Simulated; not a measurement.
Calculated quadrupolar parameters for CdS under strain

The cell is a COD entry, relaxed with PBE at fixed cell and then changed (z compressed by 1 %, ions relaxed).

```cif
data_structure
_symmetry_space_group_name_H-M 'P 1'
_symmetry_Int_Tables_number 1
_cell_length_a 4.1500
_cell_length_b 4.1500
_cell_length_c 6.6696
_cell_angle_alpha 90.000
_cell_angle_beta 90.000
_cell_angle_gamma 120.000
_cell_volume 99.48
loop_
_atom_site_label
_atom_site_type_symbol
_atom_site_fract_x
_atom_site_fract_y
_atom_site_fract_z
_atom_site_occupancy
Cd1 Cd 0.33333 0.66667 0.99774 1
Cd2 Cd 0.66667 0.33333 0.49774 1
S3 S 0.33333 0.66667 0.37726 1
S4 S 0.66667 0.33333 0.87726 1
```

Atoms are numbered from 1 in the order listed; like atoms form one site, named after its first atom.

The numbers come from a DFT calculation (PBE, plane waves and PAW, scalar-relativistic, 420 eV cutoff, Γ-centred 12×12×7 k-points, Fermi–Dirac smearing 0.02 eV).

C_Q = eQV_zz/h, which is 24.18 MHz for Q = 1 b and V_zz = 10²¹ V/m²; η = (V_xx − V_yy)/V_zz.

³³S: I = 3/2, Q = -69.40 mb. Q values from Pyykkö, Mol. Phys. 116, 1328 (2018).

(1) Which values are expected at the nuclei?

Answers

(1) 

```csv
site,atoms (order as listed),first shell,V_zz (10²¹ V/m²),η,C_Q (MHz)
Cd,"1, 2",4 S at 2.53 Å,0.39,0.00,–
S,"3, 4",4 Cd at 2.53 Å,-0.40,0.00,0.667
```

An axis of threefold or higher order runs through Cd and S, so V_zz lies along it and η is zero.

Cd has no stable isotope with a ground-state quadrupole moment in the table, so no C_Q is given.

Without spin–orbit coupling (the program notes it for Cd) the gradients can shift by some per cent, and by up to a factor of two, as the program warns.

The relaxation (3 steps) took 23 s of wall time (22 s of CPU time) and 0.57 GiB at its peak, on 1 thread of AMD EPYC 9R14 (Zen 4) (x86_64; 16 cores open to the job, memory cap 3.0 GiB, no GPU), a shared host with a load of 0.2 a core.
